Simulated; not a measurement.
Input, command and steps of a relaxation.

```yaml
crystal:
  lattice:
    - [-2.3845, 2.3845, 7.3685]
    - [2.3845, -2.3845, 7.3685]
    - [2.3845, 2.3845, -7.3685]
  atoms:
    - { symbol: Ba, position: [0.0, 0.0, 0.0] }
    - { symbol: Ba, position: [0.75, 0.25, 0.5] }
    - { symbol: Ge, position: [0.41678, 0.41678, 0.0] }
    - { symbol: Ge, position: [0.16678, 0.66678, 0.5] }
    - { symbol: Ge, position: [0.33322, 0.83322, 0.5] }
    - { symbol: Ge, position: [0.58322, 0.58322, 0.0] }
basis:
  ecutwfc: 420
kpoints:
  mp_grid: { grid: [10, 10, 10] }
hamiltonian:
  xc: pbesol
scf:
  occupations: { method: gaussian, width: 0.1 }
output:
  forces: true
  stress: true
  eigenvalues: true
relax:
  adjacent_minimum: "off"
  f_tol: 0.01
  max_steps: 40
```

```bash
dft run input.yaml --threads 1 --pin off --max-ram 2560MiB --backend cpu --events-out ev --progress --plain --runs-dir out
```

Method: DFT PBEsol, scalar-relativistic, plane waves, PAW.

Of 3 frames 3 are shown, positions in Å and forces in eV/Å; the SCF threshold varies from step to step.

```xyz
6
Lattice="-2.3845 2.3845 7.3685 2.3845 -2.3845 7.3685 2.3845 2.3845 -7.3685" Properties=species:S:1:pos:R:3:forces:R:3 pbc="T T T" step=1 free_energy_over_end_meV_per_atom=0.13
Ba    0.0000    0.0000    0.0000    0.0000    0.0000    0.0000
Ba    0.0000    2.3845    3.6843    0.0000    0.0000    0.0000
Ge    0.0000    0.0000    6.1421    0.0000    0.0000   -0.0718
Ge    2.3845    0.0000    2.4578    0.0000    0.0000   -0.0718
Ge    2.3845    0.0000    4.9107    0.0000    0.0000    0.0718
Ge    0.0000    0.0000    8.5949    0.0000    0.0000    0.0718
6
Lattice="-2.3845 2.3845 7.3685 2.3845 -2.3845 7.3685 2.3845 2.3845 -7.3685" Properties=species:S:1:pos:R:3:forces:R:3 pbc="T T T" step=2 free_energy_over_end_meV_per_atom=0.01
Ba    0.0000    0.0000    0.0000    0.0000    0.0000    0.0000
Ba    0.0000    2.3845    3.6843    0.0000    0.0000    0.0000
Ge    0.0000    0.0000    6.1382    0.0000    0.0000   -0.0221
Ge    2.3845    0.0000    2.4540    0.0000    0.0000   -0.0221
Ge    2.3845    0.0000    4.9145    0.0000    0.0000    0.0221
Ge    0.0000    0.0000    8.5988    0.0000    0.0000    0.0221
6
Lattice="-2.3845 2.3845 7.3685 2.3845 -2.3845 7.3685 2.3845 2.3845 -7.3685" Properties=species:S:1:pos:R:3:forces:R:3 pbc="T T T" step=3 free_energy_over_end_meV_per_atom=0.00
Ba    0.0000    0.0000    0.0000    0.0000    0.0000    0.0000
Ba    0.0000    2.3845    3.6843    0.0000    0.0000    0.0000
Ge    0.0000    0.0000    6.1365    0.0000    0.0000   -0.0001
Ge    2.3845    0.0000    2.4522    0.0000    0.0000   -0.0001
Ge    2.3845    0.0000    4.9163    0.0000    0.0000    0.0001
Ge    0.0000    0.0000    8.6005    0.0000    0.0000    0.0001
```

It took 120 s on 1 thread of Arm Neoverse V2, with other jobs on the host, peak memory 0.78 GiB.